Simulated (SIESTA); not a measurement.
Runs of SIESTA 5.4.2 on AgAu. It takes space group P-6m2 (No. 187, hexagonal). The conventional cell has a = 2.935 Å, b = 2.935 Å, c = 4.697 Å, α = 90.00°, β = 90.00°, γ = 120.00°. Au (site symmetry -6m2) has 6 Ag at 2.90 Å and 6 Au at 2.94 Å as nearest neighbours. Ag (site symmetry -6m2) is surrounded by 6 Au at 2.90 Å and 6 Ag at 2.94 Å. The cell comes from a database or a generator and needn't be the stable form of this composition.

| potentials or basis | gap on the mesh (eV) | pressure (GPa) |
| --- | --- | --- |
| PseudoDojo 0.4 standard (PBEsol files), DZP (energy shift 0.003 Ry; two zetas on semicore shells) | none | -4.1 |
| PseudoDojo 0.4 standard (PBEsol files), DZ (energy shift 0.003 Ry; two zetas on semicore shells) | none | (b) |
| PseudoDojo 0.4 standard (PBEsol files), SZP (energy shift 0.003 Ry) | none | -6.9 |
| PseudoDojo 0.4 standard (PBEsol files), TZP (energy shift 0.003 Ry; two zetas on semicore shells) | none | -4.7 |
| PseudoDojo 0.4 standard (PBEsol files), TZDP (energy shift 0.003 Ry; two zetas on semicore shells) | none | (a) |

Alike in all rows: task band structure; level PBEsol; no spin polarisation; cell as given; k mesh 10 × 10 × 6; smearing fermi-dirac 0.05 eV; grid cutoff 800 Ry; energy shift 0.003 Ry.

Problem. Estimate the missing entries.

Solution. (a) -4.3; (b) -8.0.

Caveats: short orbitals over semicore shells can move pressures by several GPa; spin-orbit coupling is left out, which moves the levels of the heavy elements; the basis of atomic orbitals isn't converged, which shifts pressures, moduli and gaps; the basis has no polarisation orbitals (some runs).

A k mesh can miss the band edges, and the runs leave out spin-orbit coupling on Ag, Au.

A gap of «none» marks a metal or a gap under the smearing width.

Timing: 5 timed runs behind this (PBEsol band structure; inputs of 2 atoms) needed 18 to 64 s of wall time each (median 33 s), on one thread of Arm Neoverse V2. Launch command of the longest: `siesta < AgAu.fdf > AgAu.out 2>&1`. The hosts were shared with other jobs.
